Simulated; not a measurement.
Space group R-3m:H (No. 166). a = 3.074 Å, b = 3.074 Å, c = 16.286 Å, α = 90.00°, β = 90.00°, γ = 120.00°
```tsv
atom	site	symmetry	x	y	z
Na	3a	-3m	0.0000	0.0000	0.0000
Fe	3b	-3m	0.6667	0.3333	0.8333
O	6c	3m	0.0000	0.0000	0.7659
```

Equation of state of this NaFeO2 structure (not necessarily the ground state), with shape and atoms relaxed at each volume where symmetry leaves them free. Computed with an electronic-structure code, DFT PBE+U, scalar-relativistic, plane waves, PAW.

Cutoff 420 eV; k points 12×12×12 on the computed 4-atom cell (Γ-centred); Gaussian smearing, width 0.02 eV; U_eff Fe 5.30 eV on the d shells (Löwdin-orthogonalised atomic orbitals); collinear spin.

```
V (Å³/atom) E − E(largest V) (meV/atom) P (GPa) gap on mesh (eV)
      9.775                        37.39    18.62              1.73
     10.108                         4.99    12.75              1.79
     10.441                       -16.22     7.78              1.85
     10.775                       -27.90     3.59              1.90
     11.108                       -31.56     0.03              1.93
     11.441                       -28.40    -2.98              1.96
     11.774                       -19.46    -5.55              1.98
     12.219                         0.00    -8.37              1.99
```

Question: Fit a third-order Birch–Murnaghan equation to E(V).

Answer: V0 = 11.11 Å³/atom, B0 = 109 GPa, B0' = 4.5.

The state reached may not be the lowest one. The cell holds one magnetic atom, so it can only be ferromagnetic; an antiferromagnetic order may lie lower.

Cost: 8 runs of about 18 core-minutes in all, on Intel Xeon Platinum 8259CL (Skylake/Cascade Lake) (shared hosts).